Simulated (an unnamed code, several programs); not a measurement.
LiNbO₂ (P6_3/mmc) from a database of computed structures, relaxed with r2SCAN in the unnamed code (plane waves, PAW): it is hexagonal, P6_3/mmc (No. 194); a = 2.903 Å, c = 10.435 Å in the conventional setting, 9.52 Å³ an atom. Around Li lie 6 O at 2.11 Å; around Nb lie 6 O at 2.14 Å and 6 Nb at 2.90 Å; around O lie 3 Li at 2.11 Å and 3 Nb at 2.14 Å. The cell was then scaled with its shape and fractional coordinates held, which makes it stiffer than a relaxed compression. (Simulation; spin polarisation is off.)

```
V (Å³/atom)  E (meV/atom)
      8.950         27.80
      9.522          0.00
      9.807          5.89
     10.093         22.42
```

Question: Pass a cubic E = c₀ + c₁u + c₂u² + c₃u³, with u = V − 9.593 Å³, through these points.

Answer: c₀ = 0.37, c₁ = +10.589, c₂ = 73.915, c₃ = -13.8224 (meV and Å³).

Question: Where is the minimum, and what bulk modulus follows?

Answer: dE/du = 0 at u = -0.070, so V₀ = 9.52 Å³. B = V₀ d²E/dV² = 9.52 × (2c₂ + 6c₃u) = 9.52 × 153.656 = 1463 meV/Å³, and 1 meV/Å³ is 0.16022 GPa: 234 GPa. A third-order Birch-Murnaghan fit to all five points gives 9.52 Å³ and 233 GPa.

Question: Predict the energy and the pressure at the withheld volume, 9.236 Å³.

Answer: With u = -0.357: E ≈ 6.64 meV and P = −dE/dV ≈ +7.61 GPa. The run gives 6.58 meV and, from its stress, +7.58 GPa.

Run times: 5 of the runs behind this (r2SCAN single point; inputs of 8 atoms) took 3.6 to 3.9 s of wall time each (median 3.8 s), on 2 threads of Arm Neoverse V2. Launch command: `dft run input.yaml --threads 2 --pin off --max-ram 3686MiB --backend cpu --events-out ev --progress --plain --runs-dir out`. The hosts were shared, and the unnamed code was a development build.
